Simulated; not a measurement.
MoPt2: equation of state with LDA

MoPt2:

```
Pt Mo
1.0
    -1.37400    1.95750    4.11900
     1.37400   -1.95750    4.11900
     1.37400    1.95750   -4.11900
Pt Mo
2 1
Direct
  0.35300 0.35300 0.00000
  0.64700 0.64700 0.00000
  0.00000 0.00000 0.00000
```

| Item | Value |
| --- | --- |
| Program | unnamed code |
| Task | equation of state |
| Functional | LDA |
| Potentials or basis | built-in PAW |
| Cutoff | 420 eV |
| Density cutoff | 1680 eV |
| k mesh | 12 × 12 × 12 |
| Occupations | fermi-dirac, width 0.05 eV |
| Spin | no spin polarisation |

```json
{
  "Equilibrium volume": "15.05 Å³/atom",
  "Bulk modulus at fixed shape and positions": "305 GPa",
  "Pressure derivative of the bulk modulus": "4.9"
}
```

Energy against volume, from the lowest point:
| volume (Å³/atom) | energy (meV/atom) |
| --- | --- |
| 13.885 | 100.32 |
| 14.180 | 53.58 |
| 14.476 | 22.38 |
| 14.771 | 5.02 |
| 15.067 | 0.00 |
| 15.362 | 5.95 |
| 15.658 | 21.66 |

All runs of the series together: 96 s on 2 threads of AMD EPYC 7R43 64-Core Processor (Zen 3) (shared host).

Caveat: the cell was scaled at fixed shape and fractional positions, which overstates the stiffness of a crystal with free parameters, most of all of layers and chains. The run has no spin-orbit coupling, so splittings on Pt are missing.
